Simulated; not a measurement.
Point defect: N on an O site in BaZrO3

Level of theory: DFT PBE, scalar-relativistic, plane waves, PAW. (420 eV cutoff, 2×2×2 k-mesh, shifted by half a step, Gaussian smearing of 0.01 eV, collinear spin)

Host crystal, relaxed:

```xyz
5
Lattice="4.2268 0.0000 0.0000 0.0000 4.2268 0.0000 0.0000 0.0000 4.2268" Properties=species:S:1:pos:R:3 pbc="T T T"
Ba    0.0000    0.0000    0.0000
Zr    2.1134    2.1134    2.1134
O     2.1134    0.0000    2.1134
O     2.1134    2.1134    0.0000
O     0.0000    2.1134    2.1134
```

Supercell of 40 atoms, rows in host cell vectors: 2 0 0; 0 0 -2; 0 2 0. Atoms relax at the host's cell, keeping the symmetry that the supercell leaves at the site. The cell is small, so energies carry finite-size errors of tenths of an eV. The host's Kohn–Sham gap is 3.18 eV. Atoms are taken from and returned to the elements' standard states.

Spin-orbit coupling is left out, which matters for the bands and energies of heavy elements.

Defect: N on an O site set at (0.500, 0.000, 0.500) of the host cell. Before relaxation its nearest neighbours are 2 Zr at 2.11 Å.

```tsv
charge	E_f at the valence band top (eV)	moment (μB)	largest move (Å)	atoms near the site
0	5.64	1.00	0.03	2 Zr at 2.14 Å, 4 Ba at 2.99 Å
```

Run times: 6 of the runs behind this needed 3.5 to 39 s of wall time each (median 8.3 s), on 1 to 4 threads of Arm Neoverse V1 or Intel Xeon Platinum 8259CL (Skylake/Cascade Lake), where recorded. Among them: PBE single point, 5.3 s on 4 threads; PBE relaxation, 36 s on 4 threads. Each time covers all that its run computed. Some machines were shared with other jobs. The program was a development build.
